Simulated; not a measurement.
Input file:

```yaml
crystal:
  lattice:
    - [5.9274150219, 0.0, 0.0]
    - [0.0, 3.5619413633, 0.0]
    - [0.0, 0.0, 6.9712374764]
  atoms:
    - { symbol: Ca, position: [0.2490718075, 0.25, 0.8888189541] }
    - { symbol: Ca, position: [0.7509281925, 0.75, 0.1111810459] }
    - { symbol: Ca, position: [0.7490718075, 0.25, 0.6111810459] }
    - { symbol: Ca, position: [0.2509281925, 0.75, 0.3888189541] }
    - { symbol: F, position: [0.4787897523, 0.25, 0.1646379173] }
    - { symbol: F, position: [0.5212102477, 0.75, 0.8353620827] }
    - { symbol: F, position: [0.9787897523, 0.25, 0.3353620827] }
    - { symbol: F, position: [0.0212102477, 0.75, 0.6646379173] }
    - { symbol: F, position: [0.6426999816, 0.75, 0.4261342178] }
    - { symbol: F, position: [0.3573000184, 0.25, 0.5738657822] }
    - { symbol: F, position: [0.1426999816, 0.75, 0.0738657822] }
    - { symbol: F, position: [0.8573000184, 0.25, 0.9261342178] }
basis:
  ecutwfc: 500
kpoints:
  mp_grid: { grid: [4, 6, 4] }
hamiltonian:
  xc: r2scan
scf:
  occupations: { method: gaussian, width: 0.02 }
  n_extra_bands: 48
output:
  forces: false
  stress: false
  eigenvalues: true
  optics: { e_range: [0, 14], sigma: 0.1, nscf_kmesh: { grid: [6, 9, 6] } }
checkpoint:
  read: start.run
  write: ck
  compress: false
  write_wavefunctions: false
  write_every: 100000
```

Command:
```bash
dft run input.yaml --threads 2 --pin off --max-ram 5120MiB --backend cpu --events-out ev --progress --plain --runs-dir out
```

Computed with DFT r2SCAN, scalar-relativistic, plane waves, PAW.

From the run's log, abridged:

```
scf.n_extra_bands = 48 over 48 filled bands (N_el = 96.0): the run solves 96 bands
Pseudopotentials: kind: paw
Pseudopotential: Ca, paw, valence charge 10, recommended cutoff 500 eV (meta_gga)
Pseudopotential: F, paw, valence charge 7, recommended cutoff 500 eV (meta_gga)
Functional definition: r2SCAN
Crystal: 12 atoms, lattice volume = 147.184 Å³
Basis set: ecut = 500 eV, 3753 PW (Γ), exchange–correlation on 180×108×216 points (64 copies of the dense FFT grid, shifted against one another)
Bands: 96, of which v1, the nominal top of the filled ones, is band 48 counted from 1 (47 counted from 0)
Symmetry: 8 space group operations
Space group: Pnma (ITA 62), of the structure as read, at distance tolerance 5.3e-5 Å
k-points: 36 of 96
Initial density: read from a saved state, or passed on in memory by an earlier SCF of this step, an earlier step, the calling program or the single point that the run made first
Stability of the state it starts from, as read at its close in the unpolarized treatment: not read negative (Ritz values of 1 − χ₀K, real part plus size of imaginary part, from 1.0 to 1.2, by its mixing steps under the symmetry group of the SCF that read it)
Initial wavefunctions: pseudopotential atomic-orbital guess
Functional: x = r2scan, c = r2scan; τ floored in thin density (d = 2e-4 eV/Å³)
SCF iter   1: F=—  HF=-13792.062294 eV  |F-HF|=—  |Δ(HF+E_count)|=         —  Δρ=4.64e-6  dr2=2.21e-8  dr2_τ=4.39e-9  ethr=6.34e-7  ⟨swp⟩=6.1  Hψ=26431  notcnv=0
SCF iter   2: F=—  HF=-13792.062295 eV  |F-HF|=—  |Δ(HF+E_count)|=   7.70e-7  Δρ=2.47e-6  dr2=5.18e-9  dr2_τ=1.15e-9  ethr=2.30e-11  ⟨swp⟩=3.2  Hψ=6639  notcnv=0
SCF iter   3: F=—  HF=-13792.062295 eV  |F-HF|=—  |Δ(HF+E_count)|=   5.28e-9  Δρ=7.91e-7  dr2=5.53e-10  dr2_τ=1.44e-10  ethr=5.39e-12  ⟨swp⟩=2.7  Hψ=5009  notcnv=0
SCF iter   4: F=—  HF=-13792.062295 eV  |F-HF|=—  |Δ(HF+E_count)|=  1.98e-10  Δρ=2.73e-7  dr2=7.00e-11  dr2_τ=7.66e-12  ethr=1.00e-12  ⟨swp⟩=1.1  Hψ=3432  notcnv=0
SCF iter   5: F=—  HF=-13792.062295 eV  |F-HF|=—  |Δ(HF+E_count)|=  1.27e-11  Δρ=1.47e-7  dr2=2.03e-11  dr2_τ=2.01e-12  ethr=1.00e-12  ⟨swp⟩=1.0  Hψ=3376  notcnv=0
SCF iter   6: F=-13792.062295 eV  HF=-13792.062295 eV  |F-HF|=3.64e-12  |Δ(HF+E_count)|=  3.64e-12  Δρ=3.10e-8  dr2=8.18e-13  dr2_τ=1.34e-13  ethr=1.00e-12  ⟨swp⟩=3.2  Hψ=6585  notcnv=0
SCF 1 converged in 6 iterations: F = -13792.062295 eV  dr2 = 8.18e-13
SCF converged after 6 iterations
Free energy (F): -13792.062295 eV
Harris-Foulkes:  -13792.062295 eV  (|F-HF|=3.64e-12)
Internal energy: -13792.062295 eV  (E = F + TS)
E sigma→0 (E₀):  -13792.062295 eV
Fermi energy:    8.241158 eV
--- Per-component energies (eV) ---
  E_band       = -731.950992
  E_kinetic    = 2788.680234
  E_local      = -6470.097582  (includes V_loc(G=0)·N_el)
  E_nonlocal   = 833.623184
  E_hartree    = 2259.707462
  E_xc         = -1190.523277
  E_vxc        = -1718.280662  (∫ρ·V_xc dr)
  E_paw        = -5079.723646  (= ΣΔE_a)
  E_vpaw       = -800.605161  (= ΣTr[D̂ρ^β])
  E_aug_tail   = 0.008634  (compensation charges beyond the density's cutoff)
  E_vtau       = 115.305423  (kinetic-family band-sum trace: ∫τ·v_τ [+ j·A + Jᵃ·Aᵃ] dr)
  E_ewald      = -6932.603511
  E_core_change = -1.133793  (= ΣΔE_core)
  E_smearing   =  0.000000  (= −TS)
--- Band table (eV; the first three rows and the last of 36) ---
  k-point 0: bands = ["-33.4302", "-33.3866", "-33.3831", "-33.3795", "-17.7381", "-17.4071", "-17.4009", "-16.9941", "-16.9574", "-16.7547", "-16.5872", "-16.5390", "-13.5485", "-13.5372", "-13.5100", "-13.4699", "-13.4566", "-13.4554", "-13.4512", "-13.4127", "-13.2912", "-13.2854", "-13.0392", "-12.8762", "1.6002", "1.6568", "1.6636", "1.7626", "2.0321", "2.0619", "2.1571", "2.2138", "2.2694", "2.2784", "2.5099", "2.6667", "2.7041", "3.0506", "3.0700", "3.0786", "3.1495", "3.1591", "3.3515", "3.5066", "3.6010", "3.7991", "3.7994", "3.8774", "12.6049", "12.6864", "13.2244", "13.3505", "13.9063", "14.0211", "14.1559", "14.2875", "14.3276", "14.5020", "14.7003", "14.7375", "14.7421", "15.069 ...
  k-point 1: bands = ["-33.4254", "-33.3976", "-33.3785", "-33.3780", "-17.6984", "-17.4618", "-17.3478", "-17.0606", "-16.9333", "-16.7845", "-16.5709", "-16.5368", "-13.5291", "-13.5021", "-13.4836", "-13.4718", "-13.4638", "-13.4542", "-13.4482", "-13.4019", "-13.3157", "-13.2131", "-13.1047", "-12.9317", "1.5400", "1.5510", "1.7180", "1.7452", "2.0449", "2.0727", "2.1414", "2.2009", "2.3402", "2.3963", "2.5994", "2.7592", "2.7657", "2.8022", "3.0308", "3.1146", "3.1471", "3.2588", "3.3965", "3.5295", "3.6066", "3.6962", "3.7530", "3.7812", "12.8572", "12.8966", "13.2592", "13.3536", "13.7108", "13.8516", "14.3130", "14.3231", "14.3456", "14.4601", "14.5640", "14.6711", "14.9026", "15.035 ...
  k-point 2: bands = ["-33.4129", "-33.4129", "-33.3769", "-33.3769", "-17.5904", "-17.5904", "-17.2054", "-17.2054", "-16.8660", "-16.8660", "-16.5429", "-16.5429", "-13.5081", "-13.5081", "-13.4817", "-13.4817", "-13.4495", "-13.4495", "-13.3790", "-13.3790", "-13.2672", "-13.2672", "-13.0677", "-13.0677", "1.5007", "1.5007", "1.7107", "1.7107", "2.1050", "2.1050", "2.1417", "2.1417", "2.5314", "2.5314", "2.5413", "2.5413", "2.8938", "2.8938", "3.1497", "3.1497", "3.1750", "3.1750", "3.3952", "3.3952", "3.6161", "3.6161", "3.7212", "3.7212", "13.2338", "13.2338", "13.3610", "13.3610", "13.4835", "13.4835", "14.3992", "14.3992", "14.4073", "14.4073", "14.7803", "14.7803", "14.8231", "14.823 ...
  k-point 35: bands = ["-33.3721", "-33.3721", "-33.3721", "-33.3721", "-17.4697", "-17.4697", "-17.4697", "-17.4697", "-16.6941", "-16.6941", "-16.6941", "-16.6941", "-13.5981", "-13.5981", "-13.5981", "-13.5981", "-13.4634", "-13.4634", "-13.4634", "-13.4634", "-13.0992", "-13.0992", "-13.0992", "-13.0992", "1.4178", "1.4178", "1.4178", "1.4178", "1.8685", "1.8685", "1.8685", "1.8685", "2.5234", "2.5234", "2.5234", "2.5234", "3.2383", "3.2383", "3.2383", "3.2383", "3.3651", "3.3651", "3.3651", "3.3651", "3.6417", "3.6417", "3.6417", "3.6417", "13.8875", "13.8875", "13.8875", "13.8875", "14.4007", "14.4007", "14.4007", "14.4007", "14.7802", "14.7802", "14.7802", "14.7802", "15.3759", "15.37 ...
```

The run converged.

Time: 6.5 min on 2 threads of Arm Neoverse V2, on a shared host, peak memory 2.9 GiB.

The run starts from the saved density of an earlier one, so iterations and time are fewer than from atoms.